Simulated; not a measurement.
TaP:

```
CELL_PARAMETERS angstrom
-1.66250 1.66250 5.70070
1.66250 -1.66250 5.70070
1.66250 1.66250 -5.70070
ATOMIC_POSITIONS crystal
Ta 0.74958 0.74958 0.00000
Ta 0.49958 0.99958 0.50000
P 0.16642 0.16642 0.00000
P 0.91642 0.41642 0.50000
```

The cell is a database's computed one.

Base run:

* Program: an electronic-structure code
* Functional: PBEsol
* Potentials or basis: all-electron LAPW, scalar-relativistic
* Cutoff: 235 eV (chosen from the basis error)
* Basis error allowed: 0.002 eV/atom
* k mesh: 11 × 11 × 11
* Occupations: fermi-dirac, width 0.05 eV
* Spin: no spin polarisation
* Hubbard terms: Ta d U = 4 eV

Its results: band gap on the k mesh none (metal or under the smearing width); pressure -1.7 GPa; largest force 0.004 eV/Å.

The run is repeated on the same cell with these changes: hubbard terms from Ta d U = 4 eV to Ta d U = 8 eV. What comes out?

Band gap on the k mesh none (metal or under the smearing width); pressure 4.9 GPa; largest force 0.241 eV/Å.

Caveats: U is the effective U less J, on atomic orbitals that reach past the spheres; U without spin polarisation on a metal has little footing; the U is typed as a test and isn't derived for this compound.

Timing: of two timed runs behind this (inputs of 4 atoms), the shorter needed 3.2 min of wall time and the longer 5.7 min, on 2 threads of Intel Xeon at 2.5 GHz (Skylake/Cascade Lake). The hosts were shared, so the times are rough. The program was a development build.
